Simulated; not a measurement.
# What is wrong with this input? (In$_{2}$GaAs$_{3}$)

Someone meant to compute In$_{2}$GaAs$_{3}$ with r2SCAN, plane waves and PAW and wrote this input.

```yaml
crystal:
  lattice:
    - [-2.140184, 2.140184, 9.060064]
    - [2.140184, -2.140184, 9.060064]
    - [2.140184, 2.140184, -9.060064]
  atoms:
    - { symbol: In, position: [0.336756, 0.336756, 0.0] }
    - { symbol: In, position: [0.663244, 0.663244, 0.0] }
    - { symbol: Ga, position: [0.0, 0.0, 0.0] }
    - { symbol: As, position: [0.25, 0.75, 0.5] }
    - { symbol: As, position: [0.575475, 0.075475, 0.5] }
    - { symbol: As, position: [0.924525, 0.424525, 0.5] }
basis:
  ecutwfc: 500
kpoints:
  mp_grid: { grid: [12, 12, 12] }
hamiltonian:
  xc: r2scan
scf:
  occupations: { method: gaussian, width: 0.1 }
output:
  forces: true
  stress: true
  eigenvalues: true
magnetization:
  spin_orbit: true
```

Command:

```bash
dft run input.yaml --threads 1 --pin off --max-ram 2560MiB --backend cpu --events-out ev --progress --plain --runs-dir out
```

Output, shortened:

```text
Error: inconsistent input (magnetization.spin_orbit, magnetization.noncollinear): true requires noncollinear: true — spin–orbit coupling acts on 2-spinor wavefunctions; set both flags
```

Problem. Why did this happen?

Solution. The fault is spin-orbit coupling without non-collinear spin. The coupling acts on two-component spinors. The cure is the spin-orbit key removed, as no coupling was intended (to keep it, non-collinear spin must be switched on).

The change to the input:

```diff
-magnetization:
-  spin_orbit: true
```

The mended run converges, with no gap, a pressure of -2.34 GPa.

Time of the mended run: 77 s on 1 thread of AMD EPYC 9R45 96-Core Processor (Zen 5), with other jobs on the host, peak memory 1.5 GiB.